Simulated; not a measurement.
# In2Ag (I4/mcm) under several functionals

Plane-wave DFT with scalar-relativistic PAW potentials. The same structure was relaxed (cell and atoms, symmetry kept) in separate runs at each level. No spin polarisation.

How do the levels PBE, PBEsol, r2SCAN compare?

| level | cutoff (eV) | k mesh | V (Å³/atom) | a (Å) | c (Å) | B0 (GPa) |
| --- | --- | --- | --- | --- | --- | --- |
| PBEsol | 420 | 8×8×8 | 21.774 | 6.790 | 5.667 | 67 |
| r2SCAN | 500 | 8×8×8 | 22.446 | 6.853 | 5.735 | 61 |
| PBE | 420 | 8×8×8 | 23.395 | 6.947 | 5.818 | 50 |

The usual order of volumes, PBEsol < PBE, holds here (21.774, 23.395 Å³/atom). As a rule PBEsol, built on the gradient expansion of slowly varying densities, lies between LDA and PBE; PBE's stronger gradient term for exchange weakens bonds. r2SCAN lies 4.1 % under PBE in volume. B0 goes from 66.6 to 50.1 GPa as the volume grows by 7.4 %; on one curve with B' = 5.9 the volume alone, B ∝ V^(−B'), would give 43.6 GPa, and the rest of the difference is the functional's own stiffness.

Time and hardware: 24 of the runs behind this (inputs of 6 atoms) needed 16 s to 4.3 min of wall time each (median 74 s), on one thread of various AMD EPYC and Arm Neoverse processors (where recorded). Some hosts were shared, so the times are rough. The program was a development build.
